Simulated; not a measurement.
# NaCl under compression and expansion

```
Na Cl
1.0
     0.00000    2.83175    2.83175
     2.83175    0.00000    2.83175
     2.83175    2.83175    0.00000
Na Cl
1 1
Direct
  0.00000 0.00000 0.00000
  0.50000 0.50000 0.50000
```

The structure is an experimental refinement, used without relaxation. It was measured hot, at 423 K.

All numbers are computed: DFT, PBE, all-electron LAPW, scalar-relativistic; DFT, PBE, PAW with the program's default frozen-core files, scalar-relativistic.

For LAPW: a Γ-centred 7×7×7 k mesh, Fermi–Dirac smearing of 0.03 eV, basis error target 0.25 meV/atom, no spin polarisation. PAW takes a cutoff of 420 eV at this cell. The runs share mesh, smearing and spin set-up. Plane-wave (PAW) pressures include the program's estimate of the Pulay term.

The cell above is scaled evenly, with fractional coordinates and shape held.

(1) Estimate the equilibrium volume and bulk modulus that LAPW (all electrons) gives for this fixed shape.

## Answers

(1) V0 = 23.11 Å³/atom, B0 = 24 GPa, B0′ = 4.6, from a third-order Birch–Murnaghan fit to these pressures:
```csv
V/V(cell),V (Å³/atom),"P, LAPW (GPa)","P, PAW (GPa)","gap on the k mesh, LAPW (eV)"
0.9600,21.799,1.58,1.57,5.22
0.9800,22.253,0.98,0.96,5.14
1.0000,22.707,0.43,0.42,5.06
1.0200,23.161,-0.05,-0.06,4.99
1.0400,23.616,-0.48,-0.50,4.92
```

Time and hardware: 10 timed runs behind this (inputs of 2 atoms) needed 1.8 to 9.9 s of wall time each (median 3.5 s), on one thread (processor not recorded). Launch command: `dft run input.yaml --threads 1 --pin off --max-ram 2048MiB --backend cpu --events-out ev --progress --plain --runs-dir out`. The program was a development build.
